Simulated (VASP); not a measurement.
Write the native input for VASP 6.6.1 that does the following.

```
Task                   : relaxation of cell and atoms
Functional             : RPBE
Dispersion             : D3
Potentials or basis    : VASP PAW PBE potentials, release 64 (Cu, O)
Cutoff                 : 600 eV
k mesh                 : 6 × 6 × 6
Occupations            : fermi-dirac, width 0.05 eV
Spin                   : no spin polarisation
Further INCAR settings : ALGO = Normal; EDIFF = 1e-06; IBRION = 2; EDIFFG = -0.01; NSW = 40; ISIF = 3
```

The structure of Cu2O (Cuprite) lies in POSCAR:

```
Cu2O
1.0
    4.2600000000      0.0000000000      0.0000000000
    0.0000000000      4.2600000000      0.0000000000
    0.0000000000      0.0000000000      4.2600000000
Cu O
4 2
Direct
    0.7500000000      0.2500000000      0.7500000000
    0.7500000000      0.7500000000      0.2500000000
    0.2500000000      0.7500000000      0.7500000000
    0.2500000000      0.2500000000      0.2500000000
    0.5000000000      0.5000000000      0.5000000000
    0.0000000000      0.0000000000      0.0000000000
```

The input as run:

INCAR

```
SYSTEM = Cu2O
PREC = Accurate
ENCUT = 600
EDIFF = 1E-6
ISMEAR = -1
SIGMA = 0.05
LREAL = .FALSE.
LASPH = .TRUE.
NELM = 60
ALGO = Normal
ISIF = 3
LWAVE = .FALSE.
LCHARG = .FALSE.
GGA = RP
IVDW = 11
IBRION = 2
NSW = 40
EDIFFG = -0.01
```

KPOINTS

```
Automatic mesh
0
G
  6 6 6
  0 0 0
```

Potentials or basis: VASP PAW PBE potentials, release 64 (Cu, O).

Run with:

```bash
$ cat potpaw_PBE.64/Cu/POTCAR potpaw_PBE.64/O/POTCAR > POTCAR
$ mpirun -np 1 vasp_std > vasp.out
```

It gave:

- Relaxed volume: 13.56 Å³/atom
- Relaxed cell: a = 4.333 Å, b = 4.333 Å, c = 4.333 Å, α = 90.00°, β = 90.00°, γ = 90.00°
- Space group after relaxing (to 0.05 Å): Pn-3m (No. 224)
- Energy gained by relaxing: 11.4 meV/atom
- Ionic steps: 3
- Pressure after relaxing: 0.1 GPa
- Band gap on the k mesh: 0.44 eV, direct
- Dispersion energy per atom: -0.401 eV

Caveat: the PAW data sets were made with another functional, which shifts forces and pressure a little.

Run time: 2.2 min on 1 thread of Intel(R) Xeon(R) Platinum 8488C (Sapphire Rapids), with other jobs on the host, peak memory 0.24 GiB.
